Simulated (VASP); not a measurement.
Input of a VASP 6.6.1 run:

The input INCAR:

```
SYSTEM = MoSe2
  ALGO = Normal
  BPARAM = 11.95
  CPARAM = 0.0093
  EDIFF = 1E-7
  EDIFFG = -0.005
  ENCUT = 600
  IBRION = 2
  ISIF = 3
  ISMEAR = 0
  IVDW_NL = 2
  LASPH = .True.
  LATTICE_CONSTRAINTS = .TRUE. .TRUE. .FALSE.
  LCHARG = .False.
  LMIXTAU = .True.
  LREAL = .False.
  LUSE_VDW = .True.
  LWAVE = .False.
  METAGGA = R2SCAN
  NELM = 120
  NSW = 90
  PREC = Accurate
  SIGMA = 0.03
```

KPOINTS

```
k-points
0
Gamma
  12 12 1
  0 0 0
```

POSCAR

```
MoSe2                                   
1.0
    3.3073870075      0.0000000000      0.0000000000
   -1.6536935037      2.8642811710      0.0000000000
    0.0000000000      0.0000000000     21.2250000000
  Se              Mo            
     2     1
Direct
     0.3333333300000021    0.6666666699999979    0.4218112031856037
     0.3333333300000021    0.6666666699999979    0.5781887968143964
     0.6666666699999979    0.3333333300000021    0.5000000000000000
```

Potentials or basis: VASP PAW PBE potentials, release 64 (Se, Mo_sv).

Launch:

```bash
$ cat potpaw_PBE.64/Se/POTCAR potpaw_PBE.64/Mo_sv/POTCAR > POTCAR
$ mpirun -np 1 vasp_std > vasp.out
```

Problem. Estimate the relaxed cell.

Solution. a = 3.308 Å, b = 3.308 Å, c = 21.225 Å, α = 90.00°, β = 90.00°, γ = 120.00°.

Problem. Estimate the band gap on the k mesh.

Solution. 1.57 eV, direct.

Problem. Predict the relaxed volume.

Solution. 67.03 Å³/atom.

Problem. Estimate the space group after relaxing (to 0.05 Å).

Solution. P-6m2 (No. 187).

Forces on the atoms (eV/Å):
```
Se   0.000  0.000  0.003
Se   0.000  0.000 -0.003
Mo   0.000  0.000  0.000
```

Caveat: the PAW data sets were made with another functional, which shifts forces and pressure a little. r2SCAN opens gaps a little over a GGA but as a rule still falls short of measured ones.

The VASP run behind this (3 atoms in its input) took 44 min of wall time on one MPI rank of Intel Xeon Platinum 8488C (Sapphire Rapids). The host was shared with other jobs, which can slow a run.
